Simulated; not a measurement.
# TaS2 (P-3m1): a series of runs

Aim: see how the results for TaS2 move with the level of theory and the settings. Levels: LDA+U, PBEsol, RPBE. Tasks: band structure, single point, equation of state.

Program: an electronic-structure code. These are calculated values, not measurements. Logs are shortened: lines on timing, memory, paths and dates and some standing lists are left out, and cuts for length are marked.

### Step 1. The crystal as given

The structure is trigonal, space group P-3m1 (No. 164). Conventional cell: a = 3.350 Å, b = 3.350 Å, c = 5.860 Å, α = 90.00°, β = 90.00°, γ = 120.00°. Ta (site symmetry -3m) is surrounded by 6 S at 2.43 Å. S (site symmetry 3m) has 3 Ta at 2.43 Å as nearest neighbours.

### Step 2. Band structure, LDA+U

input.yaml reads:

```yaml
crystal:
  lattice:
    - [3.35, 0.0, 0.0]
    - [-1.675, 2.9011851027, 0.0]
    - [0.0, 0.0, 5.86]
  atoms:
    - { symbol: Ta, position: [0.0, 0.0, 0.0] }
    - { symbol: S, position: [0.6666666667, 0.3333333333, 0.75] }
    - { symbol: S, position: [0.3333333333, 0.6666666667, 0.25] }
hamiltonian:
  xc: lda
  pseudopotentials: { kind: paw }
  hubbard: { sites: [{ species: Ta, l: d, u_eff: 6.0 }] }
kpoints:
  mp_grid: { grid: [9, 9, 5] }
  band_path:
    path:
      - [[0.0, 0.0, 0.0], [0.5, 0.0, 0.0], [0.3333333333, 0.3333333333, 0.0], [0.0, 0.0, 0.0], [0.0, 0.0, 0.5], [0.5, 0.0, 0.5], [0.3333333333, 0.3333333333, 0.5], [0.0, 0.0, 0.5]]
      - [[0.5, 0.0, 0.5], [0.5, 0.0, 0.0]]
      - [[0.3333333333, 0.3333333333, 0.0], [0.3333333333, 0.3333333333, 0.5]]
    npoints: 14
scf:
  occupations: { method: fermi_dirac, width: 0.05 }
  n_extra_bands: 7
output:
  forces: true
  stress: true
  eigenvalues: true
  fatbands: true
```

Potentials or basis: built-in PAW.

On the command line:

```sh
dft run input.yaml --threads 2 --pin off --max-ram 5120MiB --backend cpu --events-out ev --progress --plain --runs-dir out
```

The program printed:

```text
Warning: RAYON_NUM_THREADS=2 ignored (pool sized by the plan → 2); use --threads N
Ta: projections on atomic orbitals take those of the free atom [Kr 4d10 4f14] 5s2 5p6 5d3 6s2, of charge +0.00 (hamiltonian.pseudopotentials.projection_atoms); the dataset's partial waves leave at most 6.0e-5 of an orbital's norm unspanned inside its sphere
S: projections on atomic orbitals take those of the free atom [Ne] 3s2 3p4, of charge +0.00 (hamiltonian.pseudopotentials.projection_atoms); the dataset's partial waves leave at most 1.6e-7 of an orbital's norm unspanned inside its sphere
scf.n_extra_bands = 7 over 13 filled bands (N_el = 25.0): the run solves 20 bands
Engine: dft, x86_64-unknown-linux-gnu
Pseudopotentials: kind: paw
Pseudopotential: Ta, paw, valence charge 13, recommended cutoff 420 eV (normal), Ta.paw
Pseudopotential: S, paw, valence charge 6, recommended cutoff 420 eV (normal), S.paw
Functional definition: SPW92
  exchange = slater_x
  correlation = pw_c
Crystal: 3 atoms, lattice volume = 56.953 Å³
Basis set: ecut = 420 eV, 1135 PW (Γ)
Bands: 20, of which v1, the nominal top of the filled ones, is band 13 counted from 1 (12 counted from 0)
Symmetry: 12 space group operations
Space group: P-3m1 (ITA 164), of the structure as read, at distance tolerance 3.8e-5 Å
k-points: 50 of 405
Non-local potential: Ta, projectors of the file, l = 0: 3, l = 1: 2, l = 2: 2, l = 3: 1
Non-local potential: S, projectors of the file, l = 0: 2, l = 1: 2, l = 2: 2
PAW form: soft (Blöchl's): semilocal exchange-correlation on the pseudo side does not see the compensation charge
PAW frozen core: Ta, regenerated for the run's functional, and the local potential with it (the file was generated under x = pbe(κ = 0.804, μ = 0.2195149727645171), c = pbe(β = 0.06672455060314922))
PAW frozen core: S, regenerated for the run's functional, and the local potential with it (the file was generated under x = pbe(κ = 0.804, μ = 0.2195149727645171), c = pbe(β = 0.06672455060314922))
PAW one-centre angular grid: Ta, 590 points (default); XC on 64 Gauss nodes
PAW one-centre angular grid: S, 110 points (default); XC on 64 Gauss nodes
Initial density: superposition of atomic densities (chi_scale 0.1, normalization cell, long waves of neutral atoms under a Hubbard term (reshape's long-wave potential 0.07 eV rms, cloud 2.75 Å wide))
Initial wavefunctions: pseudopotential atomic-orbital guess
Functional: x = slater, c = lda
SCF iter   1: F=—  HF=-11418.500300 eV  |F-HF|=—  |Δ(HF+E_count)|=         —  Δρ=4.63e-2  dr2=3.18e0  ethr=3.10e-3  ⟨swp⟩=6.1  Hψ=5787  notcnv=0  defer=4
preconditioner: auto → Kerker (q_TF=auto, 2.378 Å⁻¹)  [metal: Δε(μ)=0.085 eV  Ē_g=10.756 eV  σ=0.050 eV  W_gap=0.36  n_scr=10 (ndim 8)  ℏωp=20.3 eV  f_vac=0.000  D(μ)=2.06/eV (n_scr^D=22)]
SCF iter   2: F=—  HF=-11418.207835 eV  |F-HF|=—  |Δ(HF+E_count)|=   2.92e-1  Δρ=2.79e-2  dr2=1.61e0  ethr=3.10e-3  ⟨swp⟩=2.0  Hψ=1531  notcnv=0  defer=67
SCF iter   3: F=—  HF=-11417.862599 eV  |F-HF|=—  |Δ(HF+E_count)|=   3.45e-1  Δρ=8.67e-3  dr2=6.92e-2  ethr=3.10e-3  ⟨swp⟩=3.0  Hψ=1683  notcnv=0  defer=67
SCF iter   4: F=—  HF=-11417.866876 eV  |F-HF|=—  |Δ(HF+E_count)|=   4.28e-3  Δρ=3.31e-3  dr2=1.91e-2  ethr=2.77e-4  ⟨swp⟩=2.8  Hψ=1847  notcnv=0  defer=83
SCF iter   5: F=—  HF=-11417.863221 eV  |F-HF|=—  |Δ(HF+E_count)|=   3.65e-3  Δρ=9.35e-4  dr2=1.41e-3  ethr=7.63e-5  ⟨swp⟩=2.1  Hψ=1253  notcnv=0  defer=83
SCF iter   6: F=—  HF=-11417.863316 eV  |F-HF|=—  |Δ(HF+E_count)|=   9.47e-5  Δρ=2.73e-4  dr2=4.26e-5  ethr=5.63e-6  ⟨swp⟩=2.1  Hψ=1159  notcnv=0  defer=83
SCF iter   7: F=—  HF=-11417.863374 eV  |F-HF|=—  |Δ(HF+E_count)|=   5.80e-5  Δρ=1.26e-4  dr2=1.21e-5  ethr=1.70e-7  ⟨swp⟩=2.2  Hψ=1364  notcnv=0  defer=83
SCF iter   8: F=—  HF=-11417.863385 eV  |F-HF|=—  |Δ(HF+E_count)|=   1.10e-5  Δρ=4.03e-5  dr2=9.70e-7  ethr=4.84e-8  ⟨swp⟩=2.1  Hψ=1290  notcnv=0  defer=83
SCF iter   9: F=—  HF=-11417.863386 eV  |F-HF|=—  |Δ(HF+E_count)|=   1.16e-6  Δρ=1.34e-5  dr2=1.21e-7  ethr=3.88e-9  ⟨swp⟩=2.0  Hψ=1402  notcnv=0  defer=83
SCF iter  10: F=-11417.863386 eV  HF=-11417.863386 eV  |F-HF|=3.64e-11  |Δ(HF+E_count)|=   1.03e-7  Δρ=3.45e-6  dr2=1.06e-8  ethr=4.00e-10  ⟨swp⟩=11.3  Hψ=4289  notcnv=0
SCF 1 converged in 10 iterations: F = -11417.863386 eV  dr2 = 1.06e-8
NSCF: frozen V_eff on 129 k-points
SCF converged after 10 iterations
Free energy (F): -11417.863386 eV
Harris-Foulkes:  -11417.863386 eV  (|F-HF|=3.64e-11)
Internal energy: -11417.847582 eV  (E = F + TS)
E sigma→0 (E₀):  -11417.855484 eV
Entropy (-TS):   -0.015805 eV (-5.268 meV/atom)
Fermi energy:    10.796229 eV
--- Per-component energies (eV) ---
  E_band       = -192.303311
  E_kinetic    = 584.229485
  E_local      = -1422.026500  (includes V_loc(G=0)·N_el)
  E_nonlocal   = 78.960238
  E_hartree    = 537.465850
  E_xc         = -411.271186
  E_vxc        = -381.979044  (∫ρ·V_xc dr)
  E_hubbard    = 6.988814  (on-site DFT+U / exact-exchange correction)
  E_vhub       = 2.683631  (the Hubbard potential's part of the band-sum identity)
  E_paw        = -9286.549801  (= ΣΔE_a)
  E_vpaw       = -129.104447  (= ΣTr[D̂ρ^β])
  E_aug_tail   = 0.000127  (compensation charges beyond the density's cutoff)
  E_ewald      = -1506.209906
  E_core_change = 0.565298  (= ΣΔE_core)
  E_smearing   = -0.015805  (= −TS)
  E_closure    = 0.000000  (closes the sum)
  Σ components = -11417.863386   (vs F -11417.863386, Δ=0.00e0)
--- Forces (eV/Å), atoms counted from 1 ---
  atom   1  Ta    -0.00000000    -0.00000000     0.00000000
  atom   2  S     -0.00000000     0.00000000    -0.89568440
  atom   3  S      0.00000000    -0.00000000     0.89568440
  max |Σ_I F_I| component: 1.16e-18 eV/Å
--- Stress (GPa, compression-positive) ---
        3.972701      -0.000000       0.000000
       -0.000000       3.972701       0.000000
        0.000000       0.000000       6.270776
  P = ⅓ Tr σ = 4.7387 GPa (47.387 kbar)
--- Band table (eV; the first three rows and the last of 50) ---
  k-point 0: bands = ["-58.7447", "-25.2091", "-25.1938", "-25.1938", "-4.6205", "-2.4597", "3.7030", "6.4349", "6.4349", "9.2323", "9.7789", "9.7789", "10.7811", "10.7811", "11.1310", "14.6936", "14.6936", "15.5403", "15.8146", "19.2973"]
  k-point 1: bands = ["-58.7444", "-25.2091", "-25.1938", "-25.1938", "-4.5426", "-2.6235", "4.0581", "6.4447", "6.4447", "8.4036", "9.7305", "9.7305", "10.7726", "10.7726", "11.6252", "14.8303", "14.8303", "15.5269", "16.3474", "19.3857"]
  k-point 2: bands = ["-58.7437", "-25.2092", "-25.1938", "-25.1938", "-4.3874", "-2.9085", "4.8438", "6.4609", "6.4609", "7.1857", "9.6548", "9.6548", "10.7581", "10.7581", "12.0558", "15.0662", "15.0662", "15.7355", "17.2018", "19.4853"]
  k-point 49: bands = ["-58.7318", "-25.3963", "-25.3963", "-25.1442", "-2.2898", "-2.2898", "4.9886", "5.0256", "5.0256", "6.7821", "7.0487", "7.0487", "12.1881", "12.2670", "12.2670", "15.4340", "15.4340", "17.4471", "18.7004", "18.7004"]
Occupation matrices written to <dir>
```

It took 3.6 s on 2 threads of Intel Xeon Platinum 8488C (Sapphire Rapids), shared host; peak memory 0.43 GiB.

What came out:

| Property | Result |
| --- | --- |
| Free energy | -11417.8634 eV |
| Pressure | 4.7 GPa |
| Largest force | 0.896 eV/Å |
| Band gap on the k mesh | none (metal or under the smearing width) |

Forces in eV/Å, atoms in the order of the input:
```
Ta   0.000  0.000  0.000
S    0.000  0.000 -0.896
S    0.000  0.000  0.896
```

Stress tensor (GPa, compression positive):
```
3.97 0.00 0.00
0.00 3.97 0.00
0.00 0.00 6.27
```

Levels at the corners of the path, in eV from the Fermi level:
```tsv
point	band 8	band 9	band 10	band 11	band 12	band 13	band 14	band 15	band 16	band 17
Γ	-4.36	-4.36	-1.56	-1.02	-1.02	-0.02	-0.02	0.33	3.90	3.90
M	-4.94	-4.54	-4.32	-3.73	-2.52	-0.79	2.53	2.98	4.04	4.92
K	-5.72	-5.72	-3.95	-3.95	-3.46	1.30	2.09	2.09	3.81	3.81
Γ	-4.36	-4.36	-1.56	-1.02	-1.02	-0.02	-0.02	0.33	3.90	3.90
A	-4.33	-4.33	-3.87	-1.15	-1.15	-0.04	-0.04	1.31	4.31	4.31
L	-5.59	-4.50	-4.45	-2.48	-2.25	-1.20	2.52	2.99	3.94	4.22
H	-5.78	-5.77	-4.08	-3.73	-3.73	1.40	1.42	1.42	4.72	4.72
A	-4.33	-4.33	-3.87	-1.15	-1.15	-0.04	-0.04	1.31	4.31	4.31
L	-5.59	-4.50	-4.45	-2.48	-2.25	-1.20	2.52	2.99	3.94	4.22
M	-4.94	-4.54	-4.32	-3.73	-2.52	-0.79	2.53	2.98	4.04	4.92
K	-5.72	-5.72	-3.95	-3.95	-3.46	1.30	2.09	2.09	3.81	3.81
H	-5.78	-5.77	-4.08	-3.73	-3.73	1.40	1.42	1.42	4.72	4.72
```

Eigenvalues of the final occupation matrices:
| site | spin | trace | eigenvalues |
| --- | --- | --- | --- |
| site 1 | 1 | 1.88 | 0.33 0.35 0.35 0.43 0.43 |

Caveat: spin-orbit coupling is left out, which moves the levels of the heavy elements; U without spin polarisation on a metal has little footing; the PAW data sets come from PBE, with cores solved anew for the run's functional, which leaves a small shift of forces and pressure.

### Step 3. Band structure, PBEsol

input.yaml: that of step 2 with these lines changed.

```diff
@@ -10,5 +10,4 @@
 hamiltonian:
-  xc: lda
+  xc: pbesol
   pseudopotentials: { kind: paw }
-  hubbard: { sites: [{ species: Ta, l: d, u_eff: 6.0 }] }
 kpoints:
@@ -28,2 +27,2 @@
   eigenvalues: true
-  fatbands: true
+  fatbands: false
```

Potentials or basis: built-in PAW.

On the command line:

```sh
dft run input.yaml --threads 2 --pin off --max-ram 5120MiB --backend cpu --events-out ev --progress --plain --runs-dir out
```

It took 2 s on 2 threads of Intel Xeon Platinum 8488C (Sapphire Rapids), shared host; peak memory 0.42 GiB.

Results (log left out):

```
Free energy            : -11579.5113 eV
Pressure               : 4.4 GPa
Largest force          : 0.995 eV/Å
Band gap on the k mesh : none (metal or under the smearing width)
```

Forces in eV/Å, atoms in the order of the input:
```
Ta   0.000  0.000  0.000
S    0.000  0.000 -0.995
S    0.000  0.000  0.995
```

Stress tensor (GPa, compression positive):
```
2.61 0.00 0.00
0.00 2.61 0.00
0.00 0.00 8.08
```

Levels at the corners of the path, in eV from the Fermi level:
```tsv
point	band 8	band 9	band 10	band 11	band 12	band 13	band 14	band 15	band 16	band 17
Γ	-4.25	-4.25	-1.29	-0.74	-0.74	0.02	0.02	0.26	4.11	4.11
M	-4.63	-4.49	-4.08	-3.44	-2.23	-0.80	2.46	3.00	4.45	5.24
K	-5.51	-5.51	-3.78	-3.78	-3.17	1.15	2.15	2.15	4.17	4.17
Γ	-4.25	-4.25	-1.29	-0.74	-0.74	0.02	0.02	0.26	4.11	4.11
A	-4.22	-4.22	-3.57	-0.88	-0.88	-0.01	-0.01	1.25	4.54	4.54
L	-5.27	-4.37	-4.21	-2.20	-1.95	-1.26	2.45	2.99	4.33	4.53
H	-5.59	-5.47	-3.78	-3.51	-3.51	1.24	1.46	1.46	5.09	5.09
A	-4.22	-4.22	-3.57	-0.88	-0.88	-0.01	-0.01	1.25	4.54	4.54
L	-5.27	-4.37	-4.21	-2.20	-1.95	-1.26	2.45	2.99	4.33	4.53
M	-4.63	-4.49	-4.08	-3.44	-2.23	-0.80	2.46	3.00	4.45	5.24
K	-5.51	-5.51	-3.78	-3.78	-3.17	1.15	2.15	2.15	4.17	4.17
H	-5.59	-5.47	-3.78	-3.51	-3.51	1.24	1.46	1.46	5.09	5.09
```

Caveat: spin-orbit coupling is left out, which moves the levels of the heavy elements; this functional lacks dispersion, which binds the layers, so the pressure and a relaxed spacing across them are unreliable; the PAW data sets come from PBE, with cores solved anew for the run's functional, which leaves a small shift of forces and pressure.

[end of part 1 of 2]
